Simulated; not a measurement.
## O-17 nuclear quadrupole resonance in Mg3Te2Pb6WO18

Cell: a computed structure from the Materials Project (it need not be an observed phase), atoms as given.

Space group P-3m1 (No. 164); a = 5.7149, c = 13.9894 Å, γ = 120.00°.

| site | Wyckoff | site symmetry | x | y | z |
| --- | --- | --- | --- | --- | --- |
| Mg1 | 1b | -3m. | 0.0000 | 0.0000 | 0.5000 |
| Mg2 | 2d | 3m. | 0.3333 | 0.6667 | 0.1661 |
| Te | 2d | 3m. | 0.3333 | 0.6667 | 0.6665 |
| Pb6 | 2d | 3m. | 0.3333 | 0.6667 | 0.4166 |
| Pb7 | 2d | 3m. | 0.6667 | 0.3333 | 0.0837 |
| Pb8 | 2c | 3m. | 0.0000 | 0.0000 | 0.7496 |
| W | 1a | -3m. | 0.0000 | 0.0000 | 0.0000 |
| O13 | 6i | .m. | 0.8275 | 0.1725 | 0.4137 |
| O14 | 6i | .m. | 0.1615 | 0.8385 | 0.0808 |
| O15 | 6i | .m. | 0.4938 | 0.5062 | 0.7470 |

One atom of each set is listed.

Method: Kohn–Sham DFT, PBE, plane waves and PAW, scalar-relativistic, 420 eV cutoff, Γ-centred 4×4×2 k-points, Fermi–Dirac smearing 0.02 eV.

O-17: I = 5/2, Q = -25.58 mb (year-2017 value). Static lattice, zero field.

**Question.** Predict the zero-field O-17 lines of each site.

**Answer.** For I = 5/2 and η = 0 the lines are 3|C_Q|/20 and twice that; η pulls their ratio below 2. Sites with |C_Q| under 0.05 MHz are left out.

```
site  atoms  V_zz (10²¹ V/m²)  C_Q (MHz)     η  line frequencies (MHz)
 O13      6              9.81      -6.07  0.01             0.910, 1.82
 O15      6              9.75      -6.03  0.02             0.905, 1.81
```

At O13 V_zz points along the shorter of its two bonds, to Te (within 1°). At O15 V_zz points along the line of its two bonds (within 1°).

The largest force is 0.6 eV/Å, so the atoms aren't at the calculated equilibrium and relaxing them would move these values. Without spin–orbit coupling the gradients at and beside Te and W can be off by some per cent, at some sites by more.

The run took 68 s of wall time (68 s of CPU time) and 1 GiB at its peak, on 1 thread of Arm Neoverse V1 (aarch64; 8 cores open to the job, memory cap 2.5 GiB, no GPU), a shared host with a load of 0.2 a core.
